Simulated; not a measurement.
GaN: frozen normal mode

Method: DFT r2SCAN, scalar-relativistic, plane waves, PAW. Settings: plane waves to 500 eV, k-mesh 12×12×6 (Γ-centred), Gaussian smearing 0.05 eV. No spin polarisation. Energies are free energies at this smearing, counted from the undisturbed cell; pressure is positive in compression.

The undisturbed cell (relaxed at this level):

```yaml
crystal:
  lattice:
    - [3.18310, 0.00000, 0.00000]
    - [-1.59155, 2.75664, 0.00000]
    - [0.00000, 0.00000, 5.18360]
  atoms:
    - { symbol: Ga, position: [0.33333, 0.66667, 0.99911] }
    - { symbol: Ga, position: [0.66667, 0.33333, 0.49911] }
    - { symbol: N, position: [0.33333, 0.66667, 0.37589] }
    - { symbol: N, position: [0.66667, 0.33333, 0.87589] }
```

A zone-centre mode of this cell is frozen in: each atom moves by x times its row below, so x is the largest displacement.
```
atom ux uy uz
 Ga1  0.000  0.000   1.000
 Ga2  0.000  0.000  -1.000
  N3  0.000  0.000   0.091
  N4  0.000  0.000  -0.091
```

```tsv
x (Å)	ΔE (meV/cell)	force along the mode (eV/Å)	pressure (GPa)	gap on the mesh (eV)
-0.2000	1164.5	11.73	5.7	1.03
-0.1000	?	5.80	1.4	?
0.0000	0.0	0.00	0.0	2.35
0.0250	?	?	0.1	2.32
0.0500	72.3	-2.89	0.3	2.22
0.0750	162.8	-4.34	0.8	2.07
0.1250	452.9	-7.27	2.2	1.70
0.1500	653.0	-8.74	3.2	1.48
0.1750	890.1	-10.23	4.3	1.26
```

By symmetry 0.2000 repeats -0.2000, -0.1500 repeats 0.1500, 0.1000 repeats -0.1000, -0.0500 repeats 0.0500 in energy, with the opposite slope along the path.

Problem. Give the withheld values.

Solution. ΔE (meV/cell) at x (Å) = -0.1000: 289.6; gap on the mesh (eV) at x (Å) = -0.1000: 1.90; ΔE (meV/cell) at x (Å) = 0.0250: 18.1; force along the mode (eV/Å) at x (Å) = 0.0250: -1.45.

Cost: 9 of the runs behind this (r2SCAN single point; inputs of 4 atoms) took 9.8 to 21 s of wall time each (median 13 s), on 2 threads of Intel Xeon at 2.5 GHz (Skylake/Cascade Lake) or virtual AMD Turin (Zen 5). Launch command: `dft run input.yaml --threads 2 --pin off --max-ram 5120MiB --backend cpu --events-out ev --progress --plain --runs-dir out`. The hosts were shared, so the times are rough. The program was a development build.
